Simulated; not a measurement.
Here are 2 structures of K3Sb, each relaxed with r2SCAN. Spin-unpolarised throughout; all numbers are computed.

database Fm-3m (4 atoms):
```
CELL_PARAMETERS angstrom
0.00000 4.22474 4.22474
4.22474 0.00000 4.22474
4.22474 4.22474 0.00000
ATOMIC_POSITIONS crystal
K 0.50000 0.50000 0.50000
K 0.75000 0.75000 0.75000
K 0.25000 0.25000 0.25000
Sb 0.00000 0.00000 0.00000
```

database P6_3/mmc (8 atoms):
```
CELL_PARAMETERS angstrom
6.07183 0.00000 0.00000
-3.03592 5.25836 0.00000
0.00000 0.00000 10.76521
ATOMIC_POSITIONS crystal
K 0.33333 0.66667 0.91743
K 0.66667 0.33333 0.41743
K 0.00000 0.00000 0.25000
K 0.00000 0.00000 0.75000
K 0.33333 0.66667 0.58257
K 0.66667 0.33333 0.08257
Sb 0.66667 0.33333 0.75000
Sb 0.33333 0.66667 0.25000
```

Question: Which is lowest in energy with r2SCAN, and by how much?

Answer: Among these cells the lowest with r2SCAN is database P6_3/mmc (8 atoms), 15 meV an atom below the next, database Fm-3m (4 atoms). Other structures, not computed here, could lie lower.

Question: Does the order change among the functionals that relaxed these cells?

Answer: Not for the lowest cell. PBEsol, PBE agree on the lowest cell. PBEsol: database Fm-3m (4 atoms) 19, database P6_3/mmc (8 atoms) 0 meV an atom. PBE: database Fm-3m (4 atoms) 28, database P6_3/mmc (8 atoms) 0 meV an atom.

Question: What gaps does HSE06 give on these cells?

Answer: database Fm-3m (4 atoms): 1.36 d (Γ); database P6_3/mmc (8 atoms): 0.94 i (H → Γ) (eV; d direct, i indirect).

Question: What gaps does PBE give on these cells?

Answer: database Fm-3m (4 atoms): 0.81 d (Γ); database P6_3/mmc (8 atoms): 0.44 i (Γ–M (0.80) → Γ) (eV; d direct, i indirect).

Spin-orbit coupling is left out, which matters wherever the heavy atoms make up the band edges.

Where an edge lies off the special points, it is a point of the mesh or the k point where a search put PBE's edge or least direct gap, reused for the other functionals, whose own edges may lie a little apart.

The meshes of the hybrids are coarse, so their gaps aren't converged to the digits shown.

Timing: 15 timed runs behind this (inputs of 4 to 8 atoms) took 5.8 s to 2 min of wall time each (median 19 s), on 2 threads of AMD EPYC 7R13 (Zen 3) or Intel Xeon Platinum 8375C (Ice Lake), plus one NVIDIA H100 GPU for 2 of the runs. Among them: PBE band structure (2 runs), 5.8 to 19 s each on 2 threads; r2SCAN single point (2 runs), 8.4 to 19 s each on 2 threads; PBE relaxation (2 runs), 8.9 to 19 s each on 2 threads; HSE06 single point (2 runs), 79 s to 2 min each on 2 threads, plus one NVIDIA H100 GPU for one of the runs. This isn't a like-for-like benchmark. The hosts were shared with other jobs. The program was a development build.
